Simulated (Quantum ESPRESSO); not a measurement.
A run of Quantum ESPRESSO 7.5:

The input pw.in:

```
&CONTROL
  calculation = 'scf'
  prefix = 'pwscf'
  outdir = './tmp'
  pseudo_dir = './pseudo'
  tprnfor = .true.
  tstress = .true.
  disk_io = 'low'
/
&SYSTEM
  ibrav = 0
  celldm(1) = 8
  nat = 7
  ntyp = 3
  ecutwfc = 68
  ecutrho = 544
  nbnd = 62
  occupations = 'smearing'
  smearing = 'fd'
  degauss = 0.00367493
  nspin = 2
  starting_magnetization(1) = 0
  starting_magnetization(2) = 0.1176
  starting_magnetization(3) = 0
/
&ELECTRONS
  conv_thr = 1.4d-09
  electron_maxstep = 120
  mixing_beta = 0.3
/
ATOMIC_SPECIES
Sn   118.7100 sn_lda_v1.4.uspp.F.UPF
Co    58.9332 co_lda_v1.2.uspp.F.UPF
S     32.0600 s_lda_v1.4.uspp.F.UPF
CELL_PARAMETERS alat
  0.6327499901756   0.3653183771512   1.0336329470172
 -0.6327499901756   0.3653183771512   1.0336329470172
  0.0000000000000  -0.7306367543261   1.0336329470172
ATOMIC_POSITIONS crystal
Sn     0.0000000000    0.0000000000    0.0000000000
Sn     0.5000000000    0.5000000000    0.5000000000
Co     0.0000000000    0.5000000000    0.0000000000
Co     0.5000000000    0.0000000000    0.0000000000
Co     0.0000000000    0.0000000000    0.5000000000
S      0.7170000000    0.7170000000    0.7170000000
S      0.2830000000    0.2830000000    0.2830000000
K_POINTS automatic
5 5 5 0 0 0
```

Contents of bands.in:

```
&CONTROL
  calculation = 'bands'
  prefix = 'pwscf'
  outdir = './tmp'
  pseudo_dir = './pseudo'
  disk_io = 'low'
  verbosity = 'high'
/
&SYSTEM
  ibrav = 0
  celldm(1) = 8
  nat = 7
  ntyp = 3
  ecutwfc = 68
  ecutrho = 544
  nbnd = 62
  occupations = 'smearing'
  smearing = 'fd'
  degauss = 0.00367493
  nspin = 2
  starting_magnetization(1) = 0
  starting_magnetization(2) = 0.1176
  starting_magnetization(3) = 0
/
&ELECTRONS
  conv_thr = 1d-08
  electron_maxstep = 120
  mixing_beta = 0.3
  diago_full_acc = .true.
  startingwfc = 'random'
/
ATOMIC_SPECIES
Sn   118.7100 sn_lda_v1.4.uspp.F.UPF
Co    58.9332 co_lda_v1.2.uspp.F.UPF
S     32.0600 s_lda_v1.4.uspp.F.UPF
CELL_PARAMETERS alat
  0.6327499901756   0.3653183771512   1.0336329470172
 -0.6327499901756   0.3653183771512   1.0336329470172
  0.0000000000000  -0.7306367543261   1.0336329470172
ATOMIC_POSITIONS crystal
Sn     0.0000000000    0.0000000000    0.0000000000
Sn     0.5000000000    0.5000000000    0.5000000000
Co     0.0000000000    0.5000000000    0.0000000000
Co     0.5000000000    0.0000000000    0.0000000000
Co     0.0000000000    0.0000000000    0.5000000000
S      0.7170000000    0.7170000000    0.7170000000
S      0.2830000000    0.2830000000    0.2830000000
K_POINTS crystal
60
 0.0000000000  0.0000000000  0.0000000000 1
 0.0714285714  0.0000000000  0.0000000000 1
 0.1428571429  0.0000000000  0.0000000000 1
 0.2142857143  0.0000000000  0.0000000000 1
 0.2857142857  0.0000000000  0.0000000000 1
 0.3571428571  0.0000000000  0.0000000000 1
 0.4285714286  0.0000000000  0.0000000000 1
 0.5000000000  0.0000000000  0.0000000000 1
 0.5000000000  0.0416570867 -0.0416570867 1
 0.5000000000  0.0833141734 -0.0833141734 1
 0.5000000000  0.1249712601 -0.1249712601 1
 0.5000000000  0.1666283468 -0.1666283468 1
 0.5000000000  0.2082854335 -0.2082854335 1
 0.5000000000  0.2499425201 -0.2499425201 1
 0.7500574799  0.5000000000  0.2499425201 1
 0.7083812332  0.5000000000  0.2916187668 1
 0.6667049866  0.5000000000  0.3332950134 1
 0.6250287399  0.5000000000  0.3749712601 1
 0.5833524933  0.5000000000  0.4166475067 1
 0.5416762466  0.5000000000  0.4583237534 1
 0.5000000000  0.5000000000  0.5000000000 1
 0.4375000000  0.4375000000  0.4375000000 1
 0.3750000000  0.3750000000  0.3750000000 1
 0.3125000000  0.3125000000  0.3125000000 1
 0.2500000000  0.2500000000  0.2500000000 1
 0.1875000000  0.1875000000  0.1875000000 1
 0.1250000000  0.1250000000  0.1250000000 1
 0.0625000000  0.0625000000  0.0625000000 1
 0.0000000000  0.0000000000  0.0000000000 1
 0.0374971260  0.0000000000 -0.0374971260 1
 0.0749942520  0.0000000000 -0.0749942520 1
 0.1124913780  0.0000000000 -0.1124913780 1
 0.1499885040  0.0000000000 -0.1499885040 1
 0.1874856300  0.0000000000 -0.1874856300 1
 0.2249827560  0.0000000000 -0.2249827560 1
 0.2624798821  0.0000000000 -0.2624798821 1
 0.2999770081  0.0000000000 -0.2999770081 1
 0.3374741341  0.0000000000 -0.3374741341 1
 0.3749712601  0.0000000000 -0.3749712601 1
 0.6250287399  0.3749712601  0.0000000000 1
 0.5833524933  0.4166475067  0.0000000000 1
 0.5416762466  0.4583237534  0.0000000000 1
 0.5000000000  0.5000000000  0.0000000000 1
 0.5416762466  0.5416762466  0.0833141734 1
 0.5833524933  0.5833524933  0.1666283468 1
 0.6250287399  0.6250287399  0.2499425201 1
 0.6071674914  0.6071674914  0.2856650173 1
 0.5893062428  0.5893062428  0.3213875144 1
 0.5714449942  0.5714449942  0.3571100115 1
 0.5535837457  0.5535837457  0.3928325086 1
 0.5357224971  0.5357224971  0.4285550058 1
 0.5178612486  0.5178612486  0.4642775029 1
 0.5000000000  0.5000000000  0.5000000000 1
 0.5000000000  0.0000000000  0.0000000000 1
 0.5416762466  0.0624952100  0.0624952100 1
 0.5833524933  0.1249904200  0.1249904200 1
 0.6250287399  0.1874856300  0.1874856300 1
 0.6667049866  0.2499808400  0.2499808400 1
 0.7083812332  0.3124760501  0.3124760501 1
 0.7500574799  0.3749712601  0.3749712601 1
```

Potentials or basis: GBRV 1.5 LDA.

Command:

```console
$ OMP_NUM_THREADS=1 mpirun -n 2 pw.x -nk 2 -in pw.in > pw.out
$ OMP_NUM_THREADS=1 mpirun -n 2 pw.x -nk 2 -in bands.in > bands.out
```

Hardware: 2 MPI ranks on Arm Neoverse V2 (shared host).

How long does it take, and how much memory?

Run time: 20 min on 2 MPI ranks on Arm Neoverse V2, with other jobs on the host, peak memory 1.1 GiB a rank. Counts: scf iterations 18, k pools 2, bands 62, k points 19, g dense 157405.
